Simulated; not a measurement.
The system is CuO.

```
Cu O
1.0
     4.16094    0.00000    0.00000
     0.00000    4.16094    0.00000
     0.00000    0.00000    3.88764
Cu O
3 3
Direct
  0.50000 0.00000 0.50000
  0.00000 0.50000 0.50000
  0.00000 0.00000 0.00000
  0.00000 0.00000 0.50000
  0.50000 0.00000 0.00000
  0.00000 0.50000 0.00000
```

Measurements of this composition are mostly on another form, of space group No. 15.

| Property | Result |
| --- | --- |
| Program | unnamed code |
| Task | relaxation of cell and atoms |
| Functional | r2SCAN |
| Dispersion | D3(BJ) |
| Potentials or basis | built-in PAW |
| Cutoff | 500 eV (not typed: the program's choice for these potentials) |
| k mesh | 7 × 7 × 7 |
| Occupations | fermi-dirac, width 0.05 eV |
| Spin | no spin polarisation |

At the start: volume 11.22 Å³/atom.

Problem. How do energy, volume and symmetry change on relaxing?

Solution. It ends after 6 steps and the volume is 10.72 Å³/atom (-4.5 %); space group P4/mmm (No. 123, to 0.05 Å).

Step by step:
```
step  energy change (eV)  largest force (eV/Å)  volume (Å³)
   1              0.0000                0.0000        67.31
   2             -0.0448                0.0000        65.90
   3             -0.0631                0.0000        64.23
   4             -0.0632                0.0000        64.34
   5             -0.0633                0.0000        64.29
   6             -0.0605                0.0000        64.29
```

Final structure:
```
CELL_PARAMETERS angstrom
4.08665 0.00000 0.00000
0.00000 4.08665 0.00000
0.00000 0.00000 3.84955
ATOMIC_POSITIONS crystal
Cu 0.50000 0.00000 0.50000
Cu 0.00000 0.50000 0.50000
Cu 0.00000 0.00000 0.00000
O 0.00000 0.00000 0.50000
O 0.50000 0.00000 0.00000
O 0.00000 0.50000 0.00000
```

Caveat: the plane-wave basis is chosen anew once the cell has moved, so the energies of steps on either side of that aren't comparable; an odd number of electrons without spin polarisation forces a metal; a magnetic or distorted state may lie lower; the run has no spin polarisation; pairwise dispersion overbinds metals, which lowers pressure and volume; the PAW data sets come from PBE, with cores solved anew for the run's functional, which leaves a small shift of forces and pressure; the dispersion damping was fitted for another functional or another form of the correction.

Time and hardware: the r2SCAN+D3(BJ) cell relaxation behind this (6 atoms in its input) needed 53 s of wall time on 2 threads of Arm Neoverse V1, with a peak memory of 0.56 GiB. Command: `dft run input.yaml --threads 2 --pin off --max-ram 5632MiB --backend cpu --events-out ev --progress --plain --runs-dir out`. The host was shared with other jobs. The program was a development build.
